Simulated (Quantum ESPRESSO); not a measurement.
GeSe in Quantum ESPRESSO: convergence with density cutoff

Crystal: GeSe.

```
Se Ge
1.0
    10.79000    0.00000    0.00000
     0.00000    3.82000    0.00000
     0.00000    0.00000    4.38000
Se Ge
4 4
Direct
  0.14800 0.25000 0.50300
  0.64800 0.25000 0.99700
  0.35200 0.75000 0.00300
  0.85200 0.75000 0.49700
  0.87900 0.25000 0.10600
  0.37900 0.25000 0.39400
  0.62100 0.75000 0.60600
  0.12100 0.75000 0.89400
```

```yaml
Program: Quantum ESPRESSO 7.5
Task: single point
Functional: PBE
Potentials_or_basis: SSSP 1.3 efficiency PBE
Cutoff: 748 eV
Density_cutoff: 2993 eV
k_mesh: 1 × 3 × 2
Occupations: fermi-dirac, width 0.05 eV
Spin: no spin polarisation
```

These are the settings of the first run; the series varies density cutoff, with any setting tied to it.

Hardware: 1 thread of Arm Neoverse V1, on a shared host.

```csv
density cutoff,"energy less the tightest run, at zero smearing (meV/atom)",SCF cycles,CPU time (s),peak memory (GiB)
220 Ry,0.04,9,54,0.31
275 Ry,0.03,9,59,0.4
330 Ry,-0.03,9,65,0.51
385 Ry,-0.02,9,71,0.62
440 Ry,-0.03,9,80,0.71
550 Ry,0.00,9,94,0.98
660 Ry,0.00,9,110,1.2
880 Ry,0.00,9,150,1.9
```

Against the tightest run, the energy stays within 1 meV/atom from 220 Ry on. The tightest run that finished is the yardstick and may itself not be fully converged.

Caveat, for the tightest run too: the k mesh is coarse (spacing up to 0.72 Å⁻¹), so the values aren't converged.
